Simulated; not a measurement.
CsI:

```
Cs I
1.0
     4.56670    0.00000    0.00000
     0.00000    4.56670    0.00000
     0.00000    0.00000    4.56670
Cs I
1 1
Direct
  0.00000 0.00000 0.00000
  0.50000 0.50000 0.50000
```

```yaml
Program: an electronic-structure code
Task: relaxation of cell and atoms
Functional: PBE
Potentials_or_basis: all-electron LAPW, scalar-relativistic
Basis_error_allowed: 0.001 eV/atom
k_mesh: 6 × 6 × 6
Occupations: fermi-dirac, width 0.05 eV
Spin: no spin polarisation
```

At the start: volume 47.62 Å³/atom.

Task: Where does the relaxation end?

Result: Over 5 steps the energy falls by 7.1 meV/atom and the volume is 50.79 Å³/atom (+6.7 %); space group Pm-3m (No. 221, to 0.05 Å).

The path:
```
step  energy change (eV)  largest force (eV/Å)  volume (Å³)
   1              0.0000                0.0000        95.24
   2             -0.0079                0.0000        97.29
   3             -0.0140                0.0000       101.10
   4             -0.0141                0.0000       101.59
   5             -0.0141                0.0000       101.59
```

Final structure:
```
Cs I
1.0
     4.66605    0.00000    0.00000
     0.00000    4.66605    0.00000
     0.00000    0.00000    4.66605
Cs I
1 1
Direct
  0.00000 0.00000 0.00000
  0.50000 0.50000 0.50000
```

Run time: the PBE cell relaxation behind this (2 atoms in its input) took 12 s of wall time on one thread of Arm Neoverse V2, with a peak memory of 0.26 GiB. The command was `dft run input.yaml --threads 1 --pin off --max-ram 3072MiB --backend cpu --events-out ev --progress --plain --runs-dir out`. The host was shared, and the program was a development build.
